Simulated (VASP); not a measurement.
Set up this calculation in VASP 6.6.1, as the native input.

- Task: relaxation of cell and atoms
- Functional: PBE
- Potentials or basis: VASP PAW PBE potentials, release 64 (Bi_d, Fe, O)
- Cutoff: 600 eV
- k mesh: 5 × 5 × 5
- Occupations: fermi-dirac, width 0.05 eV
- Spin: collinear spin, ferromagnetic start
- Starting moments: [0.0, 0.0, 3.0, 3.0, 0.0, 0.0, 0.0, 0.0, 0.0, 0.0] μB
- Further INCAR settings: ALGO = Normal; EDIFF = 1e-06; IBRION = 2; EDIFFG = -0.01; NSW = 40; ISIF = 3

The structure of FeBiO3 lies in POSCAR:

```
FeBiO3
1.0
    2.7938000000      1.6130011821      4.6223333333
   -2.7938000000      1.6130011821      4.6223333333
    0.0000000000     -3.2260023641      4.6223333333
Bi Fe O
2 2 6
Direct
    0.5000000000      0.5000000000      0.5000000000
    0.0000000000      0.0000000000      0.0000000000
    0.2788000000      0.2788000000      0.2788000000
    0.7788000000      0.7788000000      0.7788000000
    0.5577000000      0.1027000000      0.9767000000
    0.1027000000      0.9767000000      0.5577000000
    0.9767000000      0.5577000000      0.1027000000
    0.0577000000      0.4767000000      0.6027000000
    0.6027000000      0.0577000000      0.4767000000
    0.4767000000      0.6027000000      0.0577000000
```

The input as run:

INCAR

```
PREC     = Accurate       # precision mode
ENCUT    = 600            # plane-wave cutoff, eV
EDIFF    = 1E-6           # SCF threshold, eV
ISMEAR   = -1             # smearing method
SIGMA    = 0.05           # smearing width, eV
LREAL    = False          # projectors in reciprocal space
LASPH    = True           # aspherical terms in the spheres
NELM     = 150            # most SCF steps
ALGO     = Normal         # electronic algorithm
ISIF     = 3              # what is computed and relaxed
LWAVE    = False          # write WAVECAR
LCHARG   = False          # write CHGCAR
ISPIN    = 2              # spin polarisation
MAGMOM   = 0 0 3 3 0 0 0 0 0 0 # initial moments
LORBIT   = 11             # projections on sites
LMAXMIX  = 4              # l up to which the mixer works
GGA      = PE             # functional
IBRION   = 2              # ionic algorithm
NSW      = 40             # ionic steps
EDIFFG   = -0.01          # ionic threshold
```

KPOINTS

```
Automatic mesh
0
Gamma
  5 5 5
```

Potentials or basis: VASP PAW PBE potentials, release 64 (Bi_d, Fe, O).

Command:

```console
$ cat potpaw_PBE.64/Bi_d/POTCAR potpaw_PBE.64/Fe/POTCAR potpaw_PBE.64/O/POTCAR > POTCAR
$ mpirun -np 1 vasp_std > vasp.out
```

Results of the run:

| Quantity | Value |
| --- | --- |
| Relaxed volume | 12.51 Å³/atom |
| Relaxed cell | a = 5.648 Å, b = 5.648 Å, c = 5.648 Å, α = 59.23°, β = 59.23°, γ = 59.23° |
| Space group after relaxing (to 0.05 Å) | R3c (No. 161) |
| Energy gained by relaxing | 5.2 meV/atom |
| Ionic steps | 13 |
| Pressure after relaxing | 0.0 GPa |
| Largest force after relaxing | 0.003 eV/Å |
| Band gap on the k mesh | none (metal or under the smearing width) |
| Net moment | 8.18 μB per cell |
| Site moments | Bi +0.03; Fe +3.48; O +0.14 μB |
| Valence electrons inside the program's atomic spheres | Bi 12.49; Fe 6.83; O 4.97 |

Caveat: spin-orbit coupling is left out, which moves the levels of the heavy elements; semilocal functionals often make such compounds metallic where correlation or magnetic order opens a gap, which also shifts bond lengths; only a ferromagnetic start was run, and an antiferromagnetic order may lie lower in energy.

It took 100 min on 1 thread of AMD EPYC 7R43 64-Core Processor (Zen 3) (shared host), peak memory 0.52 GiB.
